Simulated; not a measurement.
Input of a run:

Contents of input.yaml:

```yaml
crystal:
  lattice:
    - [1.843, 1.0640565461, 5.8233333333]
    - [-1.843, 1.0640565461, 5.8233333333]
    - [0.0, -2.1281130922, 5.8233333333]
  atoms:
    - { symbol: Mn, position: [0.0, 0.0, 0.0], spin: 4.0 }
    - { symbol: Cl, position: [0.75, 0.75, 0.75] }
    - { symbol: Cl, position: [0.25, 0.25, 0.25] }
hamiltonian:
  xc: { exchange: pbe, correlation: pbe, exx: { coeff: 0.25, omega: 0.6 } }
  pseudopotentials: { kind: paw }
magnetization:
  spin_polarized: true
kpoints:
  mp_grid: { grid: [5, 5, 5] }
scf:
  occupations: { method: fermi_dirac, width: 0.05 }
output:
  forces: true
  stress: true
  eigenvalues: true
```

Potentials or basis: built-in PAW.

Launch:

```console
$ dft run input.yaml --threads 2 --pin off --max-ram 5632MiB --backend cpu --events-out ev --progress --plain --runs-dir out
```

(1) Estimate the net moment.

(2) Predict the band gap on the k mesh.

(3) Estimate the absolute moment.

Results:

(1) 5.00 μB per cell.

(2) 3.65 eV, indirect (least direct gap 3.73 eV).

(3) 5.00 μB per cell.

Caveat: the magnetic or orbital state may not be the lowest; odd divisions of the mesh miss points on the zone boundary, where band edges often lie, so the gap on the mesh can be too wide; a cell with one magnetic atom can't hold antiferromagnetic order, which such compounds often take.

Time and hardware: a run of the calculation behind this (3 atoms in its input) took 48 s of wall time on 2 threads of Intel Xeon 6975P-C (Granite Rapids), with a peak memory of 1.6 GiB. The host was shared, so the time is rough. The program was a development build.
